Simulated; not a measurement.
# CsGeCl3: a single-point run

Aim: a sound single-point run of CsGeCl3. The structure is shown as the input types it.

Program: an electronic-structure code. Level of theory: density functional or hybrid calculation with the settings of its input, plane waves (as first typed). These are calculated values, not measurements.

## (1) The system as given

The structure is trigonal, space group R3m (No. 160). The conventional cell has a = 7.715 Å, b = 7.715 Å, c = 9.498 Å, α = 90.00°, β = 90.00°, γ = 120.00°. Cs (site symmetry 3m) has 12 Cl at 3.87 to 3.89 Å as nearest neighbours. Ge (site symmetry 3m) has 3 Cl at 2.37 Å as nearest neighbours. Around Cl (site symmetry m) lie 1 Ge at 2.37 Å.

Structure file:

```
CELL_PARAMETERS angstrom
3.85765 2.22722 3.16607
-3.85765 2.22722 3.16607
0.00000 -4.45443 3.16607
ATOMIC_POSITIONS crystal
Cs 0.99804 0.99804 0.99804
Ge 0.51499 0.51499 0.51499
Cl 0.49744 0.49744 0.94809
Cl 0.49744 0.94809 0.49744
Cl 0.94809 0.49744 0.49744
```

## (2) The run

Input file input.yaml:

```yaml
crystal:
  lattice:
    - [3.8576517189, 2.2272162584, 3.1660727687]
    - [-3.8576517189, 2.2272162584, 3.1660727687]
    - [0.0, -4.4544325167, 3.1660727687]
  atoms:
    - { symbol: Cs, position: [0.9980387088, 0.9980387088, 0.9980387088] }
    - { symbol: Ge, position: [0.5149881524, 0.5149881524, 0.5149881524] }
    - { symbol: Cl, position: [0.4974408825, 0.4974408825, 0.9480913836] }
    - { symbol: Cl, position: [0.4974408825, 0.9480913836, 0.4974408825] }
    - { symbol: Cl, position: [0.9480913836, 0.4974408825, 0.4974408825] }
kpoints:
  mp_grid: { grid: [4, 4, 4] }
hamiltonian:
  xc: pbesol
scf:
  occupations: { method: fixed }
  n_extra_bands: 5
  convergence: { dr2_threshold: 1.0 }
  max_iter: 71
output:
  forces: true
  stress: true
  eigenvalues: true
```

Launch:

```sh
$ dft run input.yaml --threads 4 --pin off --max-ram 4608MiB --backend cpu --events-out ev --progress --plain --runs-dir out
```

What happens when this is run?

The program finished normally, with warnings (force scf threshold loose, stress scf threshold loose). Its log warns: «scf.convergence.dr2_threshold = 1e0 eV is looser than this run's default, which is 1e-7 eV or tighter. The error in the forces grows as the threshold's square root ...»

The threshold asked is loose, but the program put off the close and ended at dr2 = 3.9e-7, so little accuracy was lost here.

To check: delete scf.convergence.dr2_threshold (the default then holds).

Run times: of two timed runs behind this (inputs of 5 atoms), the shorter needed 3.2 s of wall time and the longer 3.3 s, on 4 threads of Arm Neoverse N1. For example: PBEsol single point, 3.2 s. The hosts were shared, so the times are rough. The program was a development build.
